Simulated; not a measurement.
Free-standing sheet of HfS₃:

```
CELL_PARAMETERS angstrom
3.58126 0.00000 0.00000
0.00000 5.06957 0.00000
0.00000 0.00000 37.79791
ATOMIC_POSITIONS crystal
S 0.25000 0.63037 0.42228
S 0.25000 0.21636 0.42228
Hf 0.75000 0.42337 0.46345
S 0.75000 0.92337 0.48728
S 0.25000 0.42338 0.51272
Hf 0.25000 0.92338 0.53655
S 0.75000 0.13039 0.57772
S 0.75000 0.71638 0.57772
```

Level of theory: DFT PBE+D3(BJ), scalar-relativistic, plane waves, PAW. Cutoff 420 eV; k points 8×6×1 on the computed 8-atom cell (Γ-centred); Gaussian smearing, width 0.02 eV; no spin polarisation. No periodic images along c.

Without a field its gap is 1.06 eV.

(1) An external electric field is applied along +c with the atoms held. How do the gap, the energy and the largest force respond?

Spin-orbit coupling is left out, which matters for the bands of heavy elements.

## Answers

(1)
| field (V/Å) | gap | ΔE (meV/cell) | largest force (eV/Å) |
| --- | --- | --- | --- |
| -0.20 | 1.06 eV | -14.8 | 0.077 |
| +0.10 | 1.06 eV | -3.7 | 0.039 |
| +0.20 | 1.06 eV | -14.8 | 0.077 |
| +0.35 | 1.04 eV | -45.2 | 0.135 |

Timing: 5 timed runs behind this (PBE+D3(BJ) single point; inputs of 8 atoms) took 80 to 89 s of wall time each (median 83 s), on 2 threads of Intel Xeon Platinum 8488C (Sapphire Rapids), where recorded. Some hosts were shared with other jobs. The program was a development build.
